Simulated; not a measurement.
**Run record: elastic constants by finite strains of Ba2NF (R-3m)**

Level of theory: PBEsol, PAW on the program's default frozen-core files (fitted under PBE), scalar-relativistic.

Cell and atoms were relaxed beforehand by PAW with this functional.

The structure is one entry of a database and needn't be the stable phase.

Command line:

```sh
dft run input.yaml --threads 2 --pin off --max-ram 5120MiB --backend cpu --events-out ev --progress --plain --runs-dir out
```

Input file:

```yaml
crystal:
  lattice:
    - [1.97268544743, 1.1389304741, 6.60916119048]
    - [-1.97268544743, 1.1389304741, 6.60916119048]
    - [0.0, -2.27786094821, 6.60916119048]
  atoms:
    - { symbol: Ba, position: [0.757869481651, 0.757869481651, 0.757869481651] }
    - { symbol: Ba, position: [0.242130518349, 0.242130518349, 0.242130518349] }
    - { symbol: "N", position: [0.5, 0.5, 0.5] }
    - { symbol: F, position: [0.0, 0.0, 0.0] }
kpoints:
  mp_grid: { grid: [6, 6, 6] }
scf:
  occupations: { method: fixed }
hamiltonian:
  xc: pbesol
  pseudopotentials: { kind: paw }
elastic:
  mode: relaxed_ion
  stencil: two_point
  amplitude: 0.003
```

Output:

```
Warning: RAYON_NUM_THREADS=2 ignored (pool sized by the plan → 2); use --threads N
Engine: dft, aarch64-unknown-linux-gnu
Pseudopotentials: kind: paw
Pseudopotential: Ba, paw, valence charge 10, recommended cutoff 420 eV (normal), Ba.paw
Pseudopotential: N, paw, valence charge 5, recommended cutoff 420 eV (normal), N.paw
Pseudopotential: F, paw, valence charge 7, recommended cutoff 420 eV (normal), F.paw
Functional definition: PBEsol
  exchange = pbesol_x
  correlation = pbesol_c
Crystal: 4 atoms, lattice volume = 89.095 Å³
Basis set: ecut = 420 eV, 1757 PW (Γ), exchange–correlation on 96×96×96 points (8 copies of the dense FFT grid, shifted against one another)
Bands: 20, of which v1, the nominal top of the filled ones, is band 16 counted from 1 (15 counted from 0)
Symmetry: 12 space group operations
Space group: R-3m (ITA 166), of the structure as read, at distance tolerance 4.5e-5 Å
k-points: 32 of 216
Non-local potential: Ba, projectors of the file, l = 0: 3, l = 1: 2, l = 2: 2, l = 3: 2
Non-local potential: N, projectors of the file, l = 0: 2, l = 1: 2, l = 2: 1
Non-local potential: F, projectors of the file, l = 0: 2, l = 1: 2, l = 2: 1
PAW form: soft (Blöchl's): semilocal exchange-correlation on the pseudo side does not see the compensation charge
PAW frozen core: Ba, regenerated for the run's functional, and the local potential with it (the file was generated under x = pbe(κ = 0.804, μ = 0.2195149727645171), c = pbe(β = 0.06672455060314922))
PAW frozen core: N, regenerated for the run's functional, and the local potential with it (the file was generated under x = pbe(κ = 0.804, μ = 0.2195149727645171), c = pbe(β = 0.06672455060314922))
PAW frozen core: F, regenerated for the run's functional, and the local potential with it (the file was generated under x = pbe(κ = 0.804, μ = 0.2195149727645171), c = pbe(β = 0.06672455060314922))
PAW one-centre angular grid: Ba, 194 points (default); XC on 64 Gauss nodes
[... 172 lines left out ...]
  reference relaxed by the batch: 3 steps; max|allowed force component| 4.46e-4 eV/Å at the deck's positions, 3.18e-7 at the last accepted step, 3.88e-7 by the solve of record
  largest displacement 3.8e-5 Å; the constants are those of the deck's cell at these positions:
  atoms:
    - { symbol: Ba, position: [0.7578675800855809, 0.7578675800855809, 0.757867580085581] }
    - { symbol: Ba, position: [0.24213241991441908, 0.24213241991441908, 0.2421324199144191] }
    - { symbol: N, position: [0.5, 0.5, 0.5] }
    - { symbol: F, position: [-1.7088057477450297e-22, -1.7088057477450283e-22, -1.7088057477412782e-22] }
  C = ∂σ_k/∂η_j (tension-positive GPa; Voigt order 11 22 33 23 13 12):
        94.833     36.536     35.833      5.487     -0.000     -0.000
        36.536     94.833     35.833     -5.487      0.000     -0.000
        35.834     35.834     74.525      0.000     -0.000      0.000
         5.485     -5.485      0.000     22.179      0.000     -0.000
         0.000     -0.000      0.000     -0.000     22.179      5.485
        -0.000      0.000     -0.000     -0.000      5.487     29.149
  reference stress σ⁰ (GPa):      0.009      0.009      0.006      0.000     -0.000     -0.000
  C* (energy form; C + prestress term) asymmetry max|C*_kj − C*_jk| = 2.026e-3 GPa — a small one proves nothing (zero by symmetry where the batch's group is 432, −43m or m−3m); a large one is finite-difference/SCF noise where ...
  moduli (Voigt/Reuss/Hill, GPa): K = 53.40/52.68/53.04   G = 25.10/23.71/24.40   E = 63.48   ν = 0.301
  mechanically stable: yes (min eigenvalue of sym C = 19.17 GPa)
  strain η (Voigt 11):  stress-route row diagonal C_11 = 94.83 GPa, energy-path curvature d²(F+E_count+ΔE)/dδ²/Ω₀ = 95.44 GPa
         δ    σ_11 (GPa)             F (eV)   n_scf  n_hpsi   n_pw
    -3.000e-3      -0.2774      -12908.5755012       8   21974   1774   relax 4 steps, max|allowed force component| 3.54e-5 eV/Å
     3.000e-3       0.2916      -12908.5754082       7   21182   1782   relax 3 steps, max|allowed force component| 9.93e-7 eV/Å
  strain η (Voigt 33):  stress-route row diagonal C_33 = 74.53 GPa, energy-path curvature d²(F+E_count+ΔE)/dδ²/Ω₀ = 74.48 GPa
         δ    σ_33 (GPa)             F (eV)   n_scf  n_hpsi   n_pw
    -3.000e-3      -0.2180      -12908.5755554       8   10458   1762   relax 3 steps, max|allowed force component| 4.15e-10 eV/Å
     3.000e-3       0.2291      -12908.5754532       7    9927   1774   relax 3 steps, max|allowed force component| 1.37e-7 eV/Å
  strain η (Voigt 23):  stress-route row diagonal C_44 = 22.18 GPa, energy-path curvature d²(F+E_count+ΔE)/dδ²/Ω₀ = 22.18 GPa
         δ    σ_23 (GPa)             F (eV)   n_scf  n_hpsi   n_pw
    -3.000e-3      -0.0660      -12908.5756407       6   20653   1778   relax 3 steps, max|allowed force component| 3.66e-5 eV/Å
     3.000e-3       0.0670      -12908.5756517       9   23305   1778   relax 3 steps, max|allowed force component| 6.14e-7 eV/Å
```

The run converged.

Strained cells:

Elastic constants of a crystal by Kohn-Sham DFT: slopes of the stress over finite engineering strains of the given cell, Voigt indices, Cartesian axes as in the input; stress of each strained cell less that at rest, tension positive.

| strain component | strain | stress xx (GPa) | stress yy (GPa) | stress zz (GPa) | stress yz (GPa) | stress xz (GPa) | stress xy (GPa) | relaxation steps |
| --- | --- | --- | --- | --- | --- | --- | --- | --- |
| xx | -0.003 | -0.2868 | -0.1103 | -0.109 | -0.0174 | 0 | 0 | 4 |
| xx | 0.003 | 0.2822 | 0.1089 | 0.1061 | 0.0155 | 0 | 0 | 3 |
| zz | -0.003 | -0.1091 | -0.1091 | -0.2242 | 0 | 0 | 0 | 3 |
| zz | 0.003 | 0.1059 | 0.1059 | 0.2229 | 0 | 0 | 0 | 3 |
| yz | -0.003 | -0.0169 | 0.0156 | -0.0012 | -0.066 | 0 | 0 | 3 |
| yz | 0.003 | 0.0161 | -0.0173 | -0.0012 | 0.067 | 0 | 0 | 3 |

### Elastic constants

* Pressure at rest: -0.008 GPa
* Least elastic eigenvalue: 19.17 GPa
* Elastically stable: yes

```tsv
index	elastic (GPa)
11	94.83
12	36.54
13	35.83
14	5.49
33	74.53
44	22.18
```

Elastic moduli:

Hill averages of a grain aggregate, Debye temperature from the mean sound speed over directions.

```json
{"Bulk modulus": "53.04 GPa", "Shear modulus": "24.4 GPa", "Young modulus": "63.48 GPa", "Poisson ratio": "0.3005", "Bulk over shear modulus": "2.173", "Elastic anisotropy index": "0.3074", "Least young modulus": "50.88 GPa", "Largest young modulus": "79.31 GPa", "Longitudinal sound speed": "3863 m/s", "Transverse sound speed": "2063 m/s", "Elastic debye temperature": "242.4 K", "Linear compressibility (x, y, z)": "5.357, 5.357, 8.266 1/TPa"}
```

Known limits: frozen-core PAW files fitted under PBE, their cores solved anew for the functional of the run.

It took 69 s on 2 threads of Arm Neoverse V2, on a shared host, peak memory 0.5 GiB.
